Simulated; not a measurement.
**GdAlO3 (Pm-3m) at 4 levels of theory**

One geometry, relaxed with PBE; plane waves with PAW potentials, scalar-relativistic unless the row names spin-orbit coupling. Collinear spin, ending at 7.0 μB a primitive cell. Gaps are the least over mesh and band path; pressure is positive in compression.

```cif
data_structure
_symmetry_space_group_name_H-M 'Pm-3m'
_symmetry_Int_Tables_number 221
_cell_length_a 3.7371
_cell_length_b 3.7371
_cell_length_c 3.7371
_cell_angle_alpha 90.000
_cell_angle_beta 90.000
_cell_angle_gamma 90.000
_cell_volume 52.19
loop_
_atom_site_label
_atom_site_type_symbol
_atom_site_symmetry_multiplicity
_atom_site_Wyckoff_symbol
_atom_site_fract_x
_atom_site_fract_y
_atom_site_fract_z
_atom_site_occupancy
Gd1 Gd 1 a 0.00000 0.00000 0.00000 1
Al1 Al 1 b 0.50000 0.50000 0.50000 1
O1 O 3 c 0.00000 0.50000 0.50000 1
```

| level | cutoff (eV) | k mesh | gap (eV) | pressure (GPa) | largest moment (μB) |
| --- | --- | --- | --- | --- | --- |
| PBE | 420 | 8×8×8 | 1.83 | 0.0 | 6.88 |

Problem. What comes out on the same cell with r2SCAN, PBE with spin-orbit coupling, PBEsol?

Solution.
```json
{"level": "r2SCAN", "cutoff (eV)": "500", "k mesh": "8×8×8", "gap (eV)": "3.08", "pressure (GPa)": "-5.5", "largest moment (μB)": "6.95"}
{"level": "PBE with spin-orbit coupling", "cutoff (eV)": "420", "k mesh": "8×8×8", "gap (eV)": "1.64", "pressure (GPa)": "0.0", "largest moment (μB)": "6.60"}
{"level": "PBEsol", "cutoff (eV)": "420", "k mesh": "8×8×8", "gap (eV)": "1.84", "pressure (GPa)": "-6.5", "largest moment (μB)": "6.88"}
```

The state reached may not be the lowest one. Spin-orbit coupling matters for the bands of heavy elements and enters only rows that name it.

It was relaxed from a Materials Project cell. The 4f shell has no Hubbard U here.

Time and hardware: 5 of the runs behind this (inputs of 5 atoms) took 10 to 71 s of wall time each (median 30 s), on one thread of AMD EPYC 9R45 (Zen 5). For example: PBE cell relaxation, 10 s; PBEsol single point, 30 s; r2SCAN single point, 34 s; PBE single point with spin-orbit coupling, 71 s. Launch command: `dft run input.yaml --threads 1 --pin off --max-ram 2560MiB --backend cpu --events-out ev --progress --plain --runs-dir out`. Each time covers all that its run computed. The hosts were shared with other jobs. The program was a development build.
